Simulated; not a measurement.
EuNi2As2:

```xyz
5
Lattice="-2.0437 2.0437 5.0634 2.0437 -2.0437 5.0634 2.0437 2.0437 -5.0634" Properties=species:S:1:pos:R:3 pbc="T T T"
Eu    0.0000    0.0000    0.0000
As    0.0000    0.0000    3.6922
As    0.0000    0.0000    6.4346
Ni    2.0437    0.0000    2.5317
Ni    0.0000    2.0437    2.5317
```

The cell is a database's computed one.

* Program: an electronic-structure code
* Task: relaxation of cell and atoms
* Functional: PBE
* Potentials or basis: built-in PAW
* Cutoff: 420 eV (not typed: the program's choice for these potentials)
* k mesh: 9 × 9 × 9
* Occupations: fermi-dirac, width 0.05 eV
* Spin: collinear spin, ferromagnetic start
* Starting moments: [7.0, 0.0, 0.0, 1.0, 1.0] μB

At the start: volume 16.92 Å³/atom.

Problem. How do energy, volume and symmetry change on relaxing?

Solution. It ends after 4 steps and the volume is 17.12 Å³/atom (+1.2 %); space group I4/mmm (No. 139, to 0.05 Å); moment 6.81 μB per cell.

Step by step:
```tsv
step	energy change (eV)	largest force (eV/Å)	volume (Å³)
1	0.0000	0.3095	84.59
2	-0.0101	0.1461	85.39
3	-0.0124	0.0039	85.62
4	-0.0127	0.0038	85.62
```

Final structure:
```
Eu As Ni
1.0
    -2.05373    2.05373    5.07468
     2.05373   -2.05373    5.07468
     2.05373    2.05373   -5.07468
Eu As Ni
1 2 2
Direct
  0.00000 0.00000 0.00000
  0.36667 0.36667 0.00000
  0.63333 0.63333 0.00000
  0.25000 0.75000 0.50000
  0.75000 0.25000 0.50000
```

Caveat: the plane-wave basis is chosen anew once the cell has moved, so the energies of steps on either side of that aren't comparable; without U or exact exchange the f levels are misplaced, which can close gaps and shift moments and volumes.

The PBE cell relaxation behind this (5 atoms in its input) took 71 s of wall time on 2 threads of Intel Xeon 6975P-C (Granite Rapids), with a peak memory of 0.95 GiB. The command was `dft run input.yaml --threads 2 --pin off --max-ram 5632MiB --backend cpu --events-out ev --progress --plain --runs-dir out`. The host was shared, so the time is rough. The program was a development build.
